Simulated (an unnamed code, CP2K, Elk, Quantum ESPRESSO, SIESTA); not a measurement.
# One calculation of ScF3, 5 ways

```xyz
4
Lattice="4.0125 0.0000 0.0000 0.0000 4.0125 0.0000 0.0000 0.0000 4.0125" Properties=species:S:1:pos:R:3 pbc="T T T"
Sc    0.0000    0.0000    0.0000
F     0.0000    0.0000    2.0062
F     0.0000    2.0062    0.0000
F     2.0062    0.0000    0.0000
```

Alike in all runs: task equation of state; functional LDA; k mesh 7 × 7 × 7; occupations fermi-dirac, width 0.05 eV; no spin polarisation; no spin-orbit coupling. LDA stands for any of its common fits.

```json
{"program and potentials": "CP2K, GTH_POTENTIALS Sc GTH-PADE-q11, F GTH-PADE-q7; TZVP-MOLOPT-PBE-GTH basis", "plane-wave cutoff (eV)": "-", "notes": "atomic basis", "equilibrium volume (Å³/atom)": "15.68", "bulk modulus (GPa)": "106.9"}
{"program and potentials": "Quantum ESPRESSO, GBRV 1.5 LDA", "plane-wave cutoff (eV)": "612", "notes": "-", "equilibrium volume (Å³/atom)": "15.68", "bulk modulus (GPa)": "106.7"}
{"program and potentials": "SIESTA, files PseudoDojo sr-lda-0.4.1-standard, DZP (energy shift 0.003 Ry; two zetas on semicore shells)", "plane-wave cutoff (eV)": "-", "notes": "atomic basis", "equilibrium volume (Å³/atom)": "15.90", "bulk modulus (GPa)": "105.3"}
{"program and potentials": "Elk, all-electron APW+lo, large basis", "plane-wave cutoff (eV)": "-", "notes": "-", "equilibrium volume (Å³/atom)": "15.69", "bulk modulus (GPa)": "107.6"}
{"program and potentials": "unnamed code, all-electron LAPW, scalar-relativistic", "plane-wave cutoff (eV)": "-", "notes": "-", "equilibrium volume (Å³/atom)": "15.68", "bulk modulus (GPa)": "106.5"}
```

The equilibrium volume spans 15.68 (Quantum ESPRESSO, GBRV 1.5 LDA) to 15.90 Å³/atom (SIESTA, files PseudoDojo sr-lda-0.4.1-standard, DZP (energy shift 0.003 Ry; two zetas on semicore shells)), with all-electron results at 15.68 to 15.69. The bulk modulus spans 105.3 (SIESTA, files PseudoDojo sr-lda-0.4.1-standard, DZP (energy shift 0.003 Ry; two zetas on semicore shells)) to 107.6 GPa (Elk, all-electron APW+lo, large basis), with all-electron results at 106.5 to 107.6. Rows in atomic bases carry the error of their basis and grid, which can be large.

The functional is the same throughout but for its coding, so the spread measures potentials, basis and numerics; runs on potential files found faulty are left out.

Wall times with 4 atoms in the input: LDA equation of state in the unnamed code, 59 s on 2 threads. The hosts were shared, and the unnamed code was a development build. Quantum ESPRESSO was version 7.5.
